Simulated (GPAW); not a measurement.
The system is PtSe2 (Sudovikovite).

```
Pt Se
1.0
     3.72400    0.00000    0.00000
    -1.86200    3.22508    0.00000
     0.00000    0.00000    5.06200
Pt Se
1 2
Direct
  0.00000 0.00000 0.00000
  0.66667 0.33333 0.75000
  0.33333 0.66667 0.25000
```

| Property | Result |
| --- | --- |
| Program | GPAW 26.7.0 |
| Task | relaxation of cell and atoms |
| Functional | r2SCAN |
| Dispersion | D3(BJ) |
| Potentials or basis | GPAW PAW data sets (gpaw-data 1.2.1) |
| Cutoff | 600 eV |
| Basis | pw |
| k mesh | 6 × 6 × 4 |
| Occupations | fermi-dirac, width 0.05 eV |
| Spin | no spin polarisation |

At the start: pressure 3.0 GPa; volume 20.27 Å³/atom.

Q: Where does the relaxation end?

A: Over 13 steps the energy falls by 5.6 meV/atom and the volume is 20.88 Å³/atom (+3.1 %); space group P-3m1 (No. 164, to 0.05 Å).

Step by step:
```csv
step,energy change (eV),largest force (eV/Å),pressure (GPa),volume (Å³)
1,0.0000,0.3675,3.04,60.80
2,-0.0083,0.2313,1.95,61.13
3,-0.0142,0.0019,0.11,61.74
4,-0.0142,0.0116,0.04,61.77
5,-0.0145,0.0365,-0.12,61.87
6,-0.0150,0.0607,-0.23,62.01
7,-0.0159,0.0747,-0.22,62.19
8,-0.0165,0.0605,-0.05,62.32
9,-0.0168,0.0345,0.14,62.35
10,-0.0170,0.0148,0.22,62.37
11,-0.0172,0.0040,0.24,62.43
12,-0.0174,0.0131,0.17,62.55
13,-0.0168,0.0078,0.05,62.65
```

Final structure:
```cif
data_structure
_symmetry_space_group_name_H-M 'P 1'
_symmetry_Int_Tables_number 1
_cell_length_a 3.7310
_cell_length_b 3.7310
_cell_length_c 5.1970
_cell_angle_alpha 90.000
_cell_angle_beta 90.000
_cell_angle_gamma 120.000
_cell_volume 62.65
loop_
_atom_site_label
_atom_site_type_symbol
_atom_site_fract_x
_atom_site_fract_y
_atom_site_fract_z
_atom_site_occupancy
Pt1 Pt 0.00000 0.00000 0.00000 1
Se1 Se 0.66667 0.33333 0.75087 1
Se2 Se 0.33333 0.66667 0.24913 1
```

Caveat: the real-space grid changes only in steps as the cell moves; the PAW data sets were made with another functional, which shifts forces and pressure a little; pairwise dispersion overbinds metals, which lowers pressure and volume.

Time and hardware: the r2SCAN+D3(BJ) cell relaxation behind this (3 atoms in its input) took 12 min (wall time) on one thread of Intel Xeon Platinum 8488C (Sapphire Rapids). The host was shared with other jobs.
